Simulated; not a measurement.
## GaP (R-3m), frozen normal mode

Level of theory: DFT PBE, scalar-relativistic, plane waves, PAW. The runs took a 420 eV cutoff, a Γ-centred 8×4×4 mesh and Gaussian smearing (0.05 eV). No spin polarisation. Energies are free energies at this smearing, counted from the undisturbed cell; pressure is positive in compression.

The starting cell (relaxed at this level; this form isn't the usual structure):

```
CELL_PARAMETERS angstrom
-1.94228 3.36413 0.00000
-5.82685 -3.36413 0.00000
1.94228 1.12138 6.43505
ATOMIC_POSITIONS crystal
Ga 0.50000 0.93558 0.30675
Ga 0.00000 0.43558 0.30675
Ga 0.50000 0.06442 0.69325
Ga 0.00000 0.56442 0.69325
P 0.50000 0.55751 0.17252
P 0.00000 0.05751 0.17252
P 0.50000 0.44249 0.82748
P 0.00000 0.94249 0.82748
```

A zone-centre mode of this cell is frozen in: each atom moves by x times its row below, so x is the largest displacement.
```
atom ux uy uz
 Ga1   0.664   0.383  -0.642
 Ga2  -0.664  -0.383   0.642
 Ga3   0.664   0.383  -0.642
 Ga4  -0.664  -0.383   0.642
  P5   0.310   0.179  -0.810
  P6  -0.310  -0.179   0.810
  P7   0.310   0.179  -0.810
  P8  -0.310  -0.179   0.810
```

| x (Å) | ΔE (meV/cell) | force along the mode (eV/Å) | pressure (GPa) | gap on the mesh (eV) |
| --- | --- | --- | --- | --- |
| -0.3000 | 692.7 | 4.93 | -0.9 | 0.37 |
| -0.1500 | 162.3 | 2.22 | ? | ? |
| 0.0000 | 0.0 | 0.00 | 0.0 | 0.80 |
| 0.0375 | 9.9 | -0.53 | 0.0 | 0.80 |
| 0.0750 | ? | -1.07 | -0.1 | ? |
| 0.1125 | 90.1 | -1.63 | -0.2 | 0.74 |
| 0.1875 | 257.4 | -2.85 | -0.4 | 0.62 |
| 0.2250 | 376.7 | -3.52 | -0.6 | 0.55 |
| 0.2625 | 521.4 | -4.21 | -0.7 | 0.46 |

By symmetry 0.3000 repeats -0.3000, -0.2250 repeats 0.2250, 0.1500 repeats -0.1500, -0.0750 repeats 0.0750 in energy; the slope of the energy along the path changes sign there.

(1) Give the withheld values.

Answers

(1) pressure (GPa) at x (Å) = -0.1500: -0.3; gap on the mesh (eV) at x (Å) = -0.1500: 0.69; ΔE (meV/cell) at x (Å) = 0.0750: 39.7; gap on the mesh (eV) at x (Å) = 0.0750: 0.77.

Cost: 9 runs of about 5.7 core-minutes in all, on Intel Xeon Platinum 8259CL (Skylake/Cascade Lake) (shared hosts).